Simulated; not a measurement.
The system is VS2.

```
CELL_PARAMETERS angstrom
3.18782 0.00000 0.00000
-1.59391 2.76073 0.00000
0.00000 0.00000 12.63174
ATOMIC_POSITIONS crystal
V 0.33333 0.66667 0.25000
V 0.66667 0.33333 0.75000
S 0.66667 0.33333 0.13277
S 0.33333 0.66667 0.63277
S 0.66667 0.33333 0.36723
S 0.33333 0.66667 0.86723
```

The cell comes from a database or a generator and needn't be the stable form of this composition.

| Quantity | Value |
| --- | --- |
| Program | unnamed code |
| Task | single point |
| Functional | PBE |
| Potentials or basis | built-in PAW |
| Cutoff | 420 eV (not typed: the program's choice for these potentials) |
| k mesh | 10 × 10 × 2 |
| Occupations | fermi-dirac, width 0.05 eV |
| Spin | collinear spin, ferromagnetic start |
| Starting moments | [2.0, 2.0, 0.0, 0.0, 0.0, 0.0] μB |

On this cell: pressure 0.1 GPa; largest force 0.024 eV/Å; net moment 1.75 μB per cell; site moments V +0.74; S -0.03 μB; band gap on the k mesh none (metal or under the smearing width).

The same run follows on a disturbed copy (atoms moved at random, drawn with an rms of 0.05 Å):

```
V S
1.0
     3.18782    0.00000    0.00000
    -1.59391    2.76073    0.00000
     0.00000    0.00000   12.63174
V S
2 4
Direct
  0.33956 0.67714 0.25302
  0.65867 0.32750 0.74741
  0.67735 0.34023 0.13136
  0.32541 0.66717 0.63259
  0.67486 0.33275 0.36991
  0.33404 0.65858 0.86755
```

Question: What changes?

Answer: The energy (extrapolated to zero smearing) moves by +6.0 meV/atom; pressure -0.8 GPa; largest force 0.648 eV/Å; net moment 1.77 μB per cell; site moments V +0.75, +0.73; S -0.04, -0.02, -0.03 μB; band gap on the k mesh none (metal or under the smearing width).

Forces in eV/Å, atoms in the order of the input:
```
V    0.255 -0.244 -0.521
V    0.120  0.079  0.581
S   -0.114  0.065  0.635
S    0.033 -0.100 -0.267
S   -0.144  0.177 -0.109
S   -0.151  0.023 -0.320
```

Stress tensor (GPa, compression positive):
```
-0.91  0.09 -0.44
 0.09 -0.55  0.48
-0.44  0.48 -0.98
```

Caveats: this functional lacks dispersion, which binds the layers, so the pressure and a relaxed spacing across them are unreliable (some runs).

Cost: of two timed runs behind this (PBE single point; inputs of 6 atoms), the shorter needed 8.9 s of wall time and the longer 81 s, on 2 threads of Arm Neoverse V1. Launch command: `dft run input.yaml --threads 2 --pin off --max-ram 5120MiB --backend cpu --events-out ev --progress --plain --runs-dir out`. The hosts were shared, and the program was a development build.
